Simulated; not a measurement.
input.yaml for InGaAs2

```yaml
crystal:
  lattice:
    - [4.2250012014, 0.0, 0.0]
    - [0.0, 4.2250012014, 0.0]
    - [0.0, 0.0, 5.962148]
  atoms:
    - { symbol: In, position: [0.0, 0.0, 0.5] }
    - { symbol: Ga, position: [0.5, 0.5, 0.0] }
    - { symbol: As, position: [0.5, 0.0, 0.768475] }
    - { symbol: As, position: [0.0, 0.5, 0.231525] }
basis:
  ecutwfc: 420
kpoints:
  mp_grid: { grid: [4, 4, 4] }
hamiltonian:
  xc: revpbe
scf:
  occupations: { method: gaussian, width: 0.1 }
output:
  forces: true
  stress: true
  eigenvalues: true
```

Command:

```bash
dft run input.yaml --threads 1 --pin off --max-ram 1331MiB --backend cpu --events-out ev --progress --plain --runs-dir out
```

Output, shortened (HF is the Harris–Foulkes energy, dr2 the density residual in eV):

```text
Pseudopotential: In, paw, valence charge 13, recommended cutoff 420 eV (normal)
Pseudopotential: Ga, paw, valence charge 13, recommended cutoff 420 eV (normal)
Pseudopotential: As, paw, valence charge 15, recommended cutoff 420 eV (normal)
Crystal: 4 atoms, lattice volume = 106.428 Å³
Basis set: ecut = 420 eV, 2071 PW (Γ), exchange–correlation on 60×60×80 points (8 copies of the dense FFT grid, shifted against one another)
Bands: 34, of which v1, the nominal top of the filled ones, is band 28 counted from 1 (27 counted from 0)
Symmetry: 8 space group operations
Space group: P-4m2 (ITA 115), of the structure as read, at distance tolerance 4.7e-5 Å
k-points: 18 of 64 (time reversal used)
PAW frozen core: In, regenerated for the run's functional, and the local potential with it (the file was generated under x = pbe(κ = 0.804, μ = 0.2195), c = pbe(β = 0.0667))
PAW frozen core: Ga, regenerated for the run's functional, and the local potential with it (the file was generated under x = pbe(κ = 0.804, μ = 0.2195), c = pbe(β = 0.0667))
PAW frozen core: As, regenerated for the run's functional, and the local potential with it (the file was generated under x = pbe(κ = 0.804, μ = 0.2195), c = pbe(β = 0.0667))
Initial density: superposition of atomic densities, corrected by the library's trained network
SCF iter   1: HF=-19112.519337 eV  Δρ=2.46e-3  dr2=5.36e-3
SCF iter   2: HF=-19112.516222 eV  Δρ=8.17e-4  dr2=8.10e-4
SCF iter   3: HF=-19112.516094 eV  Δρ=4.66e-4  dr2=2.16e-4
automatic band count: iteration 3 solves 33 bands in place of 34: the levels show a gap, and the empty bands left out lie too high to hold charge; the band table lists the bands solved (type scf.n_extra_bands for more)
SCF iter   4: HF=-19112.516132 eV  Δρ=1.52e-4  dr2=3.01e-5
SCF iter   5: HF=-19112.516160 eV  Δρ=4.78e-5  dr2=4.01e-6
SCF iter   6: HF=-19112.516167 eV  Δρ=1.93e-5  dr2=6.26e-7
SCF iter   7: HF=-19112.516168 eV  Δρ=8.94e-6  dr2=1.36e-7
SCF iter   8: F=-19112.516168 eV  HF=-19112.516168 eV  Δρ=2.47e-6  dr2=8.12e-9
SCF 1 converged in 8 iterations: F = -19112.516168 eV  dr2 = 8.12e-9
SCF converged after 8 iterations
Free energy (F): -19112.516168 eV
E sigma→0 (E₀):  -19112.515138 eV
Entropy (-TS):   -0.002061 eV (-0.515 meV/atom)
Fermi energy:    7.377333 eV
--- Forces (eV/Å), atoms counted from 1 ---
  atom   1  In     0.00000000     0.00000000     0.00000000
  atom   2  Ga     0.00000000     0.00000000     0.00000000
  atom   3  As    -0.00000000     0.00000000     0.08323240
  atom   4  As    -0.00000000     0.00000000    -0.08323240
--- Stress (GPa, compression-positive) ---
        1.479777       0.000000      -0.000000
        0.000000       1.479777       0.000000
       -0.000000       0.000000       1.227321
  P = ⅓ Tr σ = 1.3956 GPa (13.956 kbar)
```

Settings here are deliberately varied, not converged. Forces of this functional on these PAW sets can be off by 10 %.

Wall-clock times with 4 atoms in the input: PBE single point, 6 s; revPBE single point, 8.2 s. They ran on one thread (processor not recorded). The times give a sense of scale, and aren't a controlled comparison. The program was a development build.
